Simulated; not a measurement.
Set up this calculation, as the native input.

```
Task                : single point
Functional          : PBE
Potentials or basis : built-in PAW
Cutoff              : 800 eV
Density cutoff      : 3200 eV
k mesh              : 7 × 7 × 7
Occupations         : fermi-dirac, width 0.05 eV
Spin                : no spin polarisation
```

The system is Ga2O3.

```xyz
10
Lattice="2.4912 1.4383 4.4777 -2.4912 1.4383 4.4777 0.0000 -2.8766 4.4777" Properties=species:S:1:pos:R:3 pbc="T T T"
Ga   -0.1133   -0.2406    5.0799
Ga   -0.1917    0.0868    2.0298
Ga   -0.0264    0.1613    8.6532
Ga   -0.1216   -0.0812   11.3591
O    -0.9106    1.4238    7.9220
O    -0.6266   -1.3817    7.7772
O     1.9229    0.0227    7.7991
O     1.2094   -1.4858    5.6112
O     0.8079    1.6047    5.3905
O    -1.9499   -0.1102    5.5432
```

These files were run (other wordings do the same):

input.yaml

```yaml
crystal:
  lattice:
    - [2.49124966, 1.43832366, 4.47767]
    - [-2.49124966, 1.43832366, 4.47767]
    - [0.0, -2.87664732, 4.47767]
  atoms:
    - { symbol: Ga, position: [0.32753833, 0.3730255, 0.43392609] }
    - { symbol: Ga, position: [0.122685, 0.19965061, 0.13098698] }
    - { symbol: Ga, position: [0.65757116, 0.66816134, 0.60678283] }
    - { symbol: Ga, position: [0.81179868, 0.86060503, 0.86442087] }
    - { symbol: O, position: [0.57196758, 0.9374977, 0.25976675] }
    - { symbol: O, position: [0.29310158, 0.54461469, 0.89917458] }
    - { symbol: O, position: [0.96916478, 0.19728507, 0.57531896] }
    - { symbol: O, position: [0.48827415, 0.00282758, 0.76204146] }
    - { symbol: O, position: [0.74937263, 0.42509053, 0.02938949] }
    - { symbol: O, position: [0.00852611, 0.79124195, 0.43819199] }
hamiltonian:
  xc: pbe
  pseudopotentials: { kind: paw }
kpoints:
  mp_grid: { grid: [7, 7, 7] }
scf:
  occupations: { method: fermi_dirac, width: 0.05 }
basis:
  ecutwfc: "800 eV"
output:
  forces: true
  stress: true
  eigenvalues: true
```

Potentials or basis: built-in PAW.

Run with:

```console
$ dft run input.yaml --threads 4 --pin off --max-ram 11264MiB --backend cpu --events-out ev --progress --plain --runs-dir out
```

Results of the run:

```
Pressure               : 20.9 GPa
Largest force          : 6.711 eV/Å
Band gap on the k mesh : 1.82 eV, direct
```

Caveat: odd divisions of the mesh miss points on the zone boundary, where band edges often lie, so the gap on the mesh can be too wide; so large a pressure means that the cell lies far from this level's equilibrium, or that cutoff or potentials fall short; forces of over 1 eV/Å show positions far from the minimum, so gaps and moduli don't describe the material at rest.

It took 55 s on 4 threads of Arm Neoverse V2, with other jobs on the host, peak memory 1.7 GiB.
